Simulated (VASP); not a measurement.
The system is CaNi2.

```xyz
6
Lattice="0.0000 3.5627 3.5627 3.5627 0.0000 3.5627 3.5627 3.5627 0.0000" Properties=species:S:1:pos:R:3 pbc="T T T"
Ni    2.6720    2.6720    0.8907
Ni    2.6720    0.8907    2.6720
Ni    0.8907    2.6720    2.6720
Ni    0.8907    0.8907    0.8907
Ca    5.3440    5.3440    5.3440
Ca    3.5627    3.5627    3.5627
```

The cell is a database's computed one.

Base run:

| Quantity | Value |
| --- | --- |
| Program | VASP 6.6.1 |
| Functional | PBE |
| Potentials or basis | VASP PAW PBE potentials, release 64 (Ni, Ca_sv) |
| Cutoff | 520 eV |
| k mesh | 7 × 7 × 7 |
| Occupations | gaussian, width 0.012 eV |
| Spin | collinear spin, ferromagnetic start |
| Starting moments | [1.0, 1.0, 1.0, 1.0, 0.0, 0.0] μB |

Its results: band gap on the k mesh none (metal or under the smearing width); pressure 4.6 GPa; net moment 0.59 μB per cell; site moments Ni +0.15; Ca -0.00 μB.

Problem. The run is repeated on the same cell with these changes: further incar settings from ALGO = Normal; EDIFF = 1e-06; NBANDS = 43 to ALGO = Normal; EDIFF = 1e-06. What comes out?

Solution. Band gap on the k mesh none (metal or under the smearing width); pressure 3.2 GPa; net moment 0.61 μB per cell; site moments Ni +0.15; Ca -0.00 μB.

Of two timed runs behind this (PBE single point; inputs of 6 atoms), the shorter took 5 min of wall time and the longer 11 min, on one MPI rank of AMD EPYC 7R13 (Zen 3) or Intel Xeon 6975P-C (Granite Rapids). Launch command: `mpirun -np 1 vasp_std > vasp.out`. The hosts were shared, so the times are rough.
